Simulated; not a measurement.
Input, command and steps of a relaxation.

```yaml
crystal:
  lattice:
    - [-0.3890832996, -7.0685893517, -0.1418783244]
    - [-0.6972392374, -3.3924163515, 6.7014661055]
    - [-6.3069892415, -3.9233779755, 0.4317584254]
  atoms:
    - { symbol: Cu, position: [0.4931267548, 0.2372617883, 0.2308464977] }
    - { symbol: Cu, position: [0.138452882, 0.8142134015, 0.3652994203] }
    - { symbol: Sc, position: [0.1116692453, 0.2055437248, 0.249237827] }
    - { symbol: Cu, position: [0.548913642, 0.8875846124, 0.2091378824] }
    - { symbol: Sc, position: [0.7375336548, 0.6808548518, 0.5330828097] }
    - { symbol: Cu, position: [0.2479673709, 0.30643352, 0.8093030348] }
    - { symbol: Sc, position: [0.9584866693, 0.7148914801, 0.8127877617] }
    - { symbol: Sc, position: [0.6763577276, 0.2030789046, 0.7942898706] }
    - { symbol: Cu, position: [0.8030362915, 0.4073937017, 0.915679962] }
    - { symbol: Cu, position: [0.4362953711, 0.9164806805, 0.9260962252] }
    - { symbol: Sc, position: [0.3011420431, 0.5886342199, 0.0467551449] }
    - { symbol: Sc, position: [0.9267234615, 0.0098398379, 0.0954334101] }
    - { symbol: Cu, position: [0.6846642701, 0.0703821092, 0.5166147086] }
    - { symbol: Sc, position: [0.540950964, 0.5013354592, 0.357664739] }
    - { symbol: Sc, position: [0.2724078533, 0.0180916433, 0.6155696778] }
    - { symbol: Cu, position: [0.1231885595, 0.4275084482, 0.5145292467] }
  symmetry: { detect: false }
basis:
  ecutwfc: 420
kpoints:
  mp_grid: { grid: [4, 3, 4] }
hamiltonian:
  xc: pbe
scf:
  occupations: { method: gaussian, width: 0.1 }
  lower_state_search: "off"
output:
  forces: true
  stress: true
  eigenvalues: true
relax:
  adjacent_minimum: "off"
  f_tol: 0.04
  max_steps: 25
  cell: { stress_tol: 0.3 }
```

```bash
dft run input.yaml --threads 4 --pin off --max-ram 9216MiB --backend cpu --events-out ev --progress --plain --runs-dir out
```

Level of theory: DFT PBE, scalar-relativistic, plane waves, PAW.

Of 3 frames 3 are shown, positions in Å and forces in eV/Å; the SCF threshold varies from step to step. Steps run on the plane waves of an earlier cell, with a Pulay correction in the pressure. The basis is chosen afresh for the last frame, the zero of the energies, and can be on the way; energy and pressure step there, also at an unchanged geometry.

```xyz
16
Lattice="-0.3891 -7.0686 -0.1419 -0.6972 -3.3924 6.7015 -6.3070 -3.9234 0.4318" Properties=species:S:1:pos:R:3:forces:R:3 pbc="T T T" step=1 free_energy_over_end_meV_per_atom=0.22 pressure_GPa=-0.13
Cu   -1.8132   -5.1963    1.6197    0.0080   -0.0160    0.0060
Cu   -2.9255   -5.1740    5.5945   -0.0350    0.0020    0.0230
Sc   -1.7587   -2.4645    1.4692    0.0120    0.0160    0.0760
Cu   -2.1515   -7.7116    5.9605   -0.0070   -0.0070   -0.0090
Sc   -4.1238   -9.6146    4.6882   -0.0100   -0.0340   -0.0150
Cu   -5.4144   -5.9675    2.3678   -0.0380    0.0170   -0.0340
Sc   -5.9976  -12.3892    5.0058    0.0190    0.0150   -0.0320
Sc   -5.4143   -8.5861    1.6079    0.0250    0.0360   -0.0100
Cu   -6.3717  -10.6509    3.0116   -0.0280    0.0030    0.0160
Cu   -6.6496   -9.8265    6.4797    0.0100    0.0040    0.0060
Sc   -0.8225   -4.3090    3.9222    0.0330    0.0090   -0.0240
Sc   -0.9693   -6.9584   -0.0243   -0.0390   -0.0510   -0.0030
Cu   -3.5737   -7.1053    0.5976    0.0300    0.0080    0.0370
Sc   -2.8158   -6.9278    3.4374    0.0150    0.0050   -0.0380
Sc   -4.0010   -4.4020    0.3484   -0.0180   -0.0100   -0.0090
Cu   -3.5911   -4.3397    3.0696    0.0220    0.0040    0.0080
16
Lattice="-0.3890 -7.0566 -0.1392 -0.7007 -3.3889 6.6972 -6.3054 -3.9170 0.4361" Properties=species:S:1:pos:R:3:forces:R:3 pbc="T T T" step=2 free_energy_over_end_meV_per_atom=-0.01 pressure_GPa=0.06
Cu   -1.8119   -5.1869    1.6186    0.0080   -0.0010   -0.0060
Cu   -2.9328   -5.1724    5.6010   -0.0120   -0.0240    0.0110
Sc   -1.7617   -2.4535    1.4978   -0.0100   -0.0290   -0.0060
Cu   -2.1553   -7.7057    5.9551   -0.0040    0.0010    0.0110
Sc   -4.1317   -9.6077    4.6924    0.0210    0.0140   -0.0260
Cu   -5.4201   -5.9516    2.3628   -0.0160    0.0150   -0.0160
Sc   -5.9953  -12.3685    4.9979   -0.0140   -0.0090   -0.0040
Sc   -5.4096   -8.5662    1.6121   -0.0120    0.0040   -0.0260
Cu   -6.3714  -10.6292    3.0162   -0.0210    0.0010    0.0060
Cu   -6.6506   -9.8145    6.4775    0.0000    0.0000    0.0020
Sc   -0.8125   -4.2967    3.9161   -0.0080   -0.0140    0.0060
Sc   -0.9770   -6.9605   -0.0198    0.0140    0.0000   -0.0070
Cu   -3.5698   -7.0904    0.6094    0.0140    0.0130    0.0250
Sc   -2.8113   -6.9195    3.4285   -0.0070    0.0140    0.0270
Sc   -4.0040   -4.3941    0.3470    0.0230    0.0130    0.0060
Cu   -3.5896   -4.3345    3.0691    0.0230    0.0020   -0.0020
16
Lattice="-0.3890 -7.0566 -0.1392 -0.7007 -3.3889 6.6972 -6.3054 -3.9170 0.4361" Properties=species:S:1:pos:R:3:forces:R:3 pbc="T T T" step=3 free_energy_over_end_meV_per_atom=0.00 pressure_GPa=0.06
Cu   -1.8119   -5.1869    1.6186    0.0080   -0.0010   -0.0060
Cu   -2.9328   -5.1724    5.6010   -0.0120   -0.0240    0.0110
Sc   -1.7617   -2.4535    1.4978   -0.0100   -0.0290   -0.0060
Cu   -2.1553   -7.7057    5.9551   -0.0040    0.0010    0.0110
Sc   -4.1317   -9.6077    4.6924    0.0210    0.0140   -0.0260
Cu   -5.4201   -5.9516    2.3628   -0.0160    0.0150   -0.0160
Sc   -5.9953  -12.3685    4.9979   -0.0140   -0.0090   -0.0040
Sc   -5.4096   -8.5662    1.6121   -0.0120    0.0040   -0.0260
Cu   -6.3714  -10.6292    3.0162   -0.0210    0.0010    0.0060
Cu   -6.6506   -9.8145    6.4775    0.0000    0.0000    0.0020
Sc   -0.8125   -4.2967    3.9161   -0.0080   -0.0140    0.0060
Sc   -0.9770   -6.9605   -0.0198    0.0140    0.0000   -0.0070
Cu   -3.5698   -7.0904    0.6094    0.0140    0.0130    0.0250
Sc   -2.8113   -6.9195    3.4285   -0.0070    0.0140    0.0270
Sc   -4.0040   -4.3941    0.3470    0.0230    0.0130    0.0060
Cu   -3.5896   -4.3345    3.0691    0.0230    0.0020   -0.0020
```

The run took 79 s on 4 threads of Intel(R) Xeon(R) Platinum 8375C CPU @ 2.90GHz (Ice Lake) (shared host), peak memory 1.7 GiB.

The k mesh is coarse.